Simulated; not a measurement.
# YbP: the effect of Hubbard term

The system is YbP.

```
Yb P
1.0
     0.00000    2.77575    2.77575
     2.77575    0.00000    2.77575
     2.77575    2.77575    0.00000
Yb P
1 1
Direct
  0.50000 0.50000 0.50000
  0.00000 0.00000 0.00000
```

Alike in all runs:

```yaml
Program: an electronic-structure code
Task: projected density of states
Functional: PBEsol
Potentials_or_basis: built-in PAW
Cutoff: 420 eV
Density_cutoff: 1680 eV
k_mesh: 8 × 8 × 8
Occupations: fermi-dirac, width 0.05 eV
Spin: collinear spin, ferromagnetic start
Starting_moments: "[1.0, 0.0] μB"
Hubbard_projectors: ortho-atomic (the default)
Double_counting: fll (the default)
```

Q: One run gave: pressure 0.9 GPa. Which Hubbard term did it use?
A. Yb f U = 5 eV
B. Yb f U = 4 eV
C. Yb f U = 3 eV
D. Yb f U = 2 eV
E. Yb f U = 1 eV

A: B.

```tsv
Hubbard term	pressure (GPa)
Yb f U = 1 eV	-0.8
Yb f U = 2 eV	-0.3
Yb f U = 3 eV	0.3
Yb f U = 4 eV	0.9
Yb f U = 5 eV	1.5
Yb f U = 6 eV	2.0
Yb f U = 8 eV	3.2
```

Caveats: the magnetic or orbital state may not be the lowest; spin-orbit coupling is left out, which moves the levels of the heavy elements; the PAW data sets come from PBE, with cores solved anew for the run's functional, which leaves a small shift of forces and pressure; the density of states is complete only up to the lowest level of the last band computed.

Not every run made on this cell is shown here.

Cost: 7 timed runs behind this (inputs of 2 atoms) took 9.8 to 47 s of wall time each (median 33 s), on 2 threads of Arm Neoverse V1. Launch command: `dft run input.yaml --threads 2 --pin off --max-ram 5632MiB --backend cpu --events-out ev --progress --plain --runs-dir out`. The hosts were shared, and the program was a development build.
